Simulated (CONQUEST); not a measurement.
# TiS (P-6m2) in CONQUEST: density of states with PBE+D2

Aim: the density of states of TiS with PBE+D2.

All numbers are computed with CONQUEST 1.3; they aren't measurements. Logs are shortened: lines on timing, memory, paths and dates and some standing lists are left out, and cuts for length are marked.

## (1) The crystal as given

It takes space group P-6m2 (No. 187, hexagonal). Conventional cell: a = 3.267 Å, b = 3.267 Å, c = 3.217 Å, α = 90.00°, β = 90.00°, γ = 120.00°. Ti (site symmetry -6m2) is surrounded by 6 S at 2.48 Å. S (site symmetry -6m2) is surrounded by 6 Ti at 2.48 Å.

The cell comes from a database or a generator and needn't be the stable form of this composition.

## (2) Density of states, PBE+D2

Conquest_input

```
IO.Title TiS
IO.Coordinates coords.dat
IO.FractionalAtomicCoords F
IO.Iprint 2
IO.Iprint_init 1
General.NumberOfSpecies 2
General.PseudopotentialType hamann
General.DistanceUnits A
General.DFT_D2 T
AtomMove.TypeOfRun static
AtomMove.FullStress T
Grid.GridCutoff 150
DM.SolutionMethod diagon
Diag.MPMesh T
Diag.GammaCentred T
Diag.MPMeshX 5
Diag.MPMeshY 5
Diag.MPMeshZ 3
Diag.kT 0.00183747
minE.SCTolerance 1e-6
Diag.SmearingType 1
Diag.MPOrder 1
SC.MaxIters 100
IO.AtomChargeOutput T
IO.writeDOS T
IO.write_proj_DOS T
IO.DumpChargeDensity T
IO.DumpTotPot T
%block ChemicalSpeciesLabel
1 47.880 Ti
2 32.070 S
%endblock
```

coords.dat

```
    3.2170621100     0.0000000000     0.0000000000
    0.0000000000     3.2671707820     0.0000000000
    0.0000000000     0.0000000000     5.6589057910
4
  0.0000000000   0.0000000000   3.7726038626 1 T T T
  0.0000000000   1.6335853910   0.9431509671 1 T T T
  1.6085310550   0.0000000000   0.0000000000 2 T T T
  1.6085310550   1.6335853910   2.8294528955 2 T T T
```

Conquest_input (lines added for PostProcessCQ)

```
Process.Job pdos
Process.min_DOS_E -1.0075
Process.max_DOS_E 0.2925
Process.sigma_DOS 0.005
Process.n_DOS 401
Process.pDOS_l_resolved T
```

Potentials or basis: PseudoDojo NC PBE, DZ, grid cutoff 150 Ha.

Started as:

```bash
$ Conquest
$ PostProcessCQ   # after the lines are added to Conquest_input
```

Log:

```text
Simulation cell dimensions:     3.2171 A  x     3.2672 A  x     5.6589 A

      Atomic coordinates (A )
         Atom         X         Y         Z  Species
            1    0.0000    0.0000    7.1292        1
            2    0.0000    3.0870    1.7823        1
            3    3.0397    0.0000    0.0000        2
            4    3.0397    3.0870    5.3469        2

         Monkhorst-Pack mesh:   5 x   5 x   3 gamma-centred
        This calculation includes non-local pseudopotentials,
         with a maximum core radius of      8.22691935

    Job title: TiS
    Job to be run: static calculation

    Ground state search:
      Support functions represented with PAO basis
      1:1 PAO to SF mapping
      Non-spin-polarised electrons
      Solving for the K matrix using diagonalisation
      Using order  1 Methfessel-Paxton smearing

    Integration grid size:     36 x   36 x   60

    Integration grid spacing:  0.089 A  x 0.091 A  x 0.094 A

    Number of species:  2
    --------------------------------------------------------
    |   #  mass (au)  Charge (e)  SF Rad (A )  NSF  Label  |
    --------------------------------------------------------
    |   1     47.880      12.000        4.527   16  Ti     |
    |   2     32.070       6.000        3.395    8  S      |
    --------------------------------------------------------
          SCF tolerance:                 0.00000100
          SCF iterations:               100

    The functional used will be GGA PBE96

           radial cut-off to be used is taken to be max PAO cut-off radius for this species:    8.226919

           greatest ang. mom. for making density from PAOs:  2

           radial cut-off to be used is taken to be max PAO cut-off radius for this species:    6.083497

           greatest ang. mom. for making density from PAOs:  1
    Minimum blocs/proc is     1215. Maximum blocs/proc is     1215
    set_atom_dens: In set_atomic_density, electrons :      36.000000000000
 matrix_size & matrix_size_padH =           48          48

    Screened ion int: energy:    -107.771886511474 Ha

    new_SC_potl: Starting.  Tolerance:  0.10000E-05

    PulayMixSC: Starting Pulay mixing, A_up =  0.500 A_dn =  0.500
    PulayMixSC: Spin non-polarised calculation.
          Harris-Foulkes Energy            :      -140.963556066473558 Ha
          GroundState Energy (kT --> 0)    :      -140.963552279320140 Ha
          Free Energy (E-TS)               :      -140.963550385743417 Ha
          DFT Total Energy                 :      -140.954763306823082 Ha
          Total number of electrons        :        35.999999999998529
    PulayMixSC: Pulay iteration     1 residual:              0.20808E-02
          Harris-Foulkes Energy            :      -140.961896963896237 Ha
          GroundState Energy (kT --> 0)    :      -140.961893177310571 Ha
          Free Energy (E-TS)               :      -140.961891284017725 Ha
          DFT Total Energy                 :      -140.958164594199076 Ha
          Total number of electrons        :        36.000012428012006
    PulayMixSC: Pulay iteration     2 residual:              0.10688E-02
          Harris-Foulkes Energy            :      -140.961363394794944 Ha
          GroundState Energy (kT --> 0)    :      -140.961359605086784 Ha
          Free Energy (E-TS)               :      -140.961357710232676 Ha
          DFT Total Energy                 :      -140.960015058011550 Ha
          Total number of electrons        :        36.000017847449975
    PulayMixSC: Pulay iteration     3 residual:              0.66293E-03
          Harris-Foulkes Energy            :      -140.961046276936258 Ha
          GroundState Energy (kT --> 0)    :      -140.961042482261178 Ha
          Free Energy (E-TS)               :      -140.961040584923609 Ha
          DFT Total Energy                 :      -140.961026779863005 Ha
          Total number of electrons        :        36.000024267027314
    PulayMixSC: Pulay iteration     4 residual:              0.80674E-04
          Harris-Foulkes Energy            :      -140.961037547395563 Ha
          GroundState Energy (kT --> 0)    :      -140.961033754712616 Ha
          Free Energy (E-TS)               :      -140.961031858371143 Ha
          DFT Total Energy                 :      -140.961037480888109 Ha
          Total number of electrons        :        36.000024093391580
    PulayMixSC: Pulay iteration     5 residual:              0.42002E-05
          Harris-Foulkes Energy            :      -140.961037347783673 Ha
          GroundState Energy (kT --> 0)    :      -140.961033555797826 Ha
          Free Energy (E-TS)               :      -140.961031659804888 Ha
          DFT Total Energy                 :      -140.961037340811487 Ha
          Total number of electrons        :        36.000025638747125
    PulayMixSC: Pulay iteration     6 residual:              0.15603E-05
          Harris-Foulkes Energy            :      -140.961037703033668 Ha
          GroundState Energy (kT --> 0)    :      -140.961033909336720 Ha
          Free Energy (E-TS)               :      -140.961032012488232 Ha
          DFT Total Energy                 :      -140.961037703027074 Ha
          Total number of electrons        :        36.000025735207501
    PulayMixSC: Pulay iteration     7 residual:              0.26463E-06
    PulayMixSC: Reached SCF tolerance of  0.26463E-06 after      7 iterations
      | Number of electrons      =        36.000026
      |* band energy as 2Tr[K.H] =       -35.363607509005242 Ha
      |  screened ion-ion energy =      -107.771886511474491 Ha
      |  Ha correction           =         0.370120607630180 Ha
      |  XC correction           =         1.845248350799747 Ha
      | GS Energy with kT -> 0   =      -140.961033909336720 Ha
      | Free Energy as E-TS      =      -140.961032012488232 Ha
      |* Harris-Foulkes energy   =      -140.961037703033668 Ha
      |* DFT total energy        =      -140.961037703027074 Ha
      |  estimated accuracy      =        -0.000000000006594 Ha
    get_E_and_F: Change in energy during last step of electronic optimisation: -0.35525E-06

    BIBLIOGRAPHY: Please consider citing the following references in the conquest.bib file

    CONQUEST:         Bowler2002pt, Miyazaki2004, Nakata2020
    Basis:            Bowler2019
    DM:               Bowler:2006xr
    Pseudopotentials: Hamann2013, Bowler2019
    XC functional:    Perdew1996
```

It took 25 s on 1 thread of Intel Xeon Platinum 8375C at 2.90GHz (Ice Lake), shared host; peak memory 0.6 GiB.

What came out:

* Free energy: -3835.7451 eV
* Band gap on the k mesh: none (metal or under the smearing width)
* Mulliken charges: Ti +0.65; S -0.65 e

States per cell in windows of 0.5 eV (zero at the Fermi level; states under -8 eV left out):
| from (eV) | total | Ti_d | S_p | Ti_s | S_s | Ti_p |
| --- | --- | --- | --- | --- | --- | --- |
| -8.0 | 0.41 | 0.05 | 0.33 | 0.03 | 0.00 | 0.00 |
| -7.5 | 0.92 | 0.13 | 0.73 | 0.06 | 0.01 | 0.00 |
| -7.0 | 1.83 | 0.28 | 1.45 | 0.08 | 0.01 | 0.01 |
| -6.5 | 0.93 | 0.12 | 0.77 | 0.02 | 0.01 | 0.01 |
| -6.0 | 0.93 | 0.16 | 0.72 | 0.04 | 0.01 | 0.00 |
| -5.5 | 1.57 | 0.31 | 1.20 | 0.04 | 0.01 | 0.01 |
| -5.0 | 1.71 | 0.36 | 1.32 | 0.03 | 0.01 | 0.01 |
| -4.5 | 1.20 | 0.30 | 0.89 | 0.01 | 0.00 | 0.00 |
| -4.0 | 1.66 | 0.39 | 1.27 | 0.00 | 0.00 | 0.00 |
| -3.5 | 0.71 | 0.16 | 0.55 | 0.00 | 0.00 | 0.00 |
| -3.0 | 0.08 | 0.03 | 0.06 | 0.00 | 0.00 | 0.00 |
| -2.5 | 0.03 | 0.03 | 0.00 | 0.00 | 0.00 | 0.00 |
| -2.0 | 0.35 | 0.34 | 0.01 | 0.00 | 0.00 | 0.00 |
| -1.5 | 0.42 | 0.39 | 0.02 | 0.00 | 0.00 | 0.00 |
| -1.0 | 2.36 | 2.16 | 0.09 | 0.10 | 0.00 | 0.00 |
| -0.5 | 0.78 | 0.72 | 0.03 | 0.02 | 0.00 | 0.00 |
| 0.0 | 0.89 | 0.88 | 0.01 | 0.00 | 0.00 | 0.00 |
| 0.5 | 1.27 | 1.22 | 0.05 | 0.00 | 0.00 | 0.00 |
| 1.0 | 2.44 | 2.24 | 0.18 | 0.02 | 0.01 | 0.00 |
| 1.5 | 3.53 | 3.24 | 0.23 | 0.04 | 0.02 | 0.00 |
| 2.0 | 3.51 | 3.03 | 0.40 | 0.03 | 0.04 | 0.00 |
| 2.5 | 1.93 | 1.49 | 0.39 | 0.04 | 0.01 | 0.00 |
| 3.0 | 1.29 | 0.94 | 0.33 | 0.02 | 0.00 | 0.00 |
| 3.5 | 1.11 | 0.79 | 0.31 | 0.01 | 0.00 | 0.00 |
| 4.0 | 0.10 | 0.05 | 0.02 | 0.03 | 0.01 | 0.00 |
| 4.5 | 0.00 | 0.00 | 0.00 | 0.00 | 0.00 | 0.00 |
| 5.0 | 0.15 | 0.03 | 0.00 | 0.13 | 0.02 | 0.00 |
| 5.5 | 0.39 | 0.11 | 0.01 | 0.29 | 0.02 | 0.00 |
| 6.0 | 0.41 | 0.12 | 0.01 | 0.29 | 0.02 | 0.00 |
| 6.5 | 0.50 | 0.12 | 0.03 | 0.38 | 0.04 | 0.00 |
| 7.0 | 0.47 | 0.11 | 0.03 | 0.36 | 0.03 | 0.00 |
| 7.5 | 0.62 | 0.15 | 0.04 | 0.46 | 0.03 | 0.00 |

Caveat: the k mesh is coarse (spacing up to 0.39 Å⁻¹), so the values aren't converged; the log labels positions in bohr as Å; the atomic basis is small; Mulliken charges move with the basis; the basis of atomic orbitals isn't converged, which shifts pressures, moduli and gaps; pairwise dispersion overbinds metals, which lowers pressure and volume.

## (3) For comparison

An earlier run on the cell as given: functional PBE; potentials or basis PseudoDojo NC PBE, DZP, grid cutoff 150 Ha; k mesh 8 × 8 × 5; occupations fermi-dirac, width 0.05 eV; no spin polarisation.

- Pressure: 1.9 GPa
- Largest force: 0.004 eV/Å
- Band gap on the k mesh: none (metal or under the smearing width)
- Mulliken charges: Ti +0.65; S -0.65 e
